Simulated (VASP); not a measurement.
# NaFeO2: band structure with PBE

Crystal: NaFeO2.

```xyz
4
Lattice="1.5090 0.8712 5.3371 -1.5090 0.8712 5.3371 0.0000 -1.7424 5.3371" Properties=species:S:1:pos:R:3 pbc="T T T"
Fe    0.0000    0.0000    8.0056
Na    0.0000    0.0000    0.0000
O     0.0000    0.0000    3.7604
O     0.0000    0.0000   12.2508
```

The cell is a database's computed one.

```yaml
Program: VASP 6.6.1
Task: band structure
Functional: PBE
Potentials_or_basis: VASP PAW PBE potentials, release 64 (Fe, Na_pv, O)
Cutoff: 520 eV
k_mesh: 7 × 7 × 7
Occupations: fermi-dirac, width 0.05 eV
Spin: collinear spin, ferromagnetic start
Starting_moments: "[3.0, 0.0, 0.0, 0.0] μB"
Further_INCAR_settings: ALGO = Normal; EDIFF = 1e-06
```

```json
{
  "Band gap along the path": "none (metal or under the smearing width)",
  "Net moment": "4.76 μB per cell"
}
```

Levels at the corners of the path, in eV from the Fermi level:
Spin up:
| point | band 14 | band 15 | band 16 | band 17 | band 18 | band 19 |
| --- | --- | --- | --- | --- | --- | --- |
| Γ | -2.02 | 0.04 | 0.04 | 3.12 | 6.92 | 9.13 |
| L | -2.89 | -0.61 | -0.06 | 8.39 | 8.52 | 9.41 |
| L | -2.89 | -0.61 | -0.06 | 8.39 | 8.52 | 9.41 |
| B1 | -2.60 | -0.61 | -0.55 | 8.77 | 9.29 | 10.42 |
| B | -2.60 | -0.61 | -0.55 | 8.77 | 9.29 | 10.42 |
| Z | -2.09 | 0.10 | 0.10 | 5.20 | 5.38 | 8.96 |
| Z | -2.09 | 0.10 | 0.10 | 5.20 | 5.38 | 8.96 |
| Γ | -2.02 | 0.04 | 0.04 | 3.12 | 6.92 | 9.13 |
| Γ | -2.02 | 0.04 | 0.04 | 3.12 | 6.92 | 9.13 |
| X | -2.65 | -0.61 | -0.56 | 8.86 | 9.24 | 10.54 |
| Q | -2.65 | -0.61 | -0.56 | 8.86 | 9.24 | 10.54 |
| F | -2.98 | -0.39 | -0.04 | 6.90 | 8.93 | 9.41 |
| F | -2.98 | -0.39 | -0.04 | 6.90 | 8.93 | 9.41 |
| P1 | -2.85 | -0.49 | -0.05 | 7.15 | 8.91 | 9.42 |
| P1 | -2.85 | -0.49 | -0.05 | 7.15 | 8.91 | 9.42 |
| Z | -2.09 | 0.10 | 0.10 | 5.20 | 5.38 | 8.96 |
| L | -2.89 | -0.61 | -0.06 | 8.39 | 8.52 | 9.41 |
| P | -2.85 | -0.49 | -0.05 | 7.15 | 8.91 | 9.42 |
Spin down:
```csv
point,band 9,band 10,band 11,band 12,band 13,band 14
Γ,-1.62,-1.43,-1.43,0.08,0.08,0.73
L,-3.55,-2.77,-2.59,-0.01,0.70,0.89
L,-3.55,-2.77,-2.59,-0.01,0.70,0.89
B1,-3.38,-3.11,-2.93,0.33,0.84,0.85
B,-3.38,-3.11,-2.93,0.33,0.84,0.85
Z,-2.92,-1.50,-1.50,0.08,0.08,0.78
Z,-2.92,-1.50,-1.50,0.08,0.08,0.78
Γ,-1.62,-1.43,-1.43,0.08,0.08,0.73
Γ,-1.62,-1.43,-1.43,0.08,0.08,0.73
X,-3.34,-3.12,-2.99,0.33,0.85,0.86
Q,-3.34,-3.12,-2.99,0.33,0.85,0.86
F,-3.27,-2.60,-2.46,-0.14,0.70,0.88
F,-3.27,-2.60,-2.46,-0.14,0.70,0.88
P1,-3.33,-2.60,-2.51,-0.11,0.70,0.88
P1,-3.33,-2.60,-2.51,-0.11,0.70,0.88
Z,-2.92,-1.50,-1.50,0.08,0.08,0.78
L,-3.55,-2.77,-2.59,-0.01,0.70,0.89
P,-3.33,-2.60,-2.51,-0.11,0.70,0.88
```

It took 6.6 min on 1 thread of Intel(R) Xeon(R) Platinum 8559C (Emerald Rapids), with other jobs on the host, peak memory 0.46 GiB.

Caveat: the log is that of the step along the path at fixed density, whose energy, stress, charges and moments have no meaning; a cell with one magnetic atom can't hold antiferromagnetic order, which such compounds often take; semilocal functionals often make such compounds metallic where correlation or magnetic order opens a gap, which also shifts bond lengths.
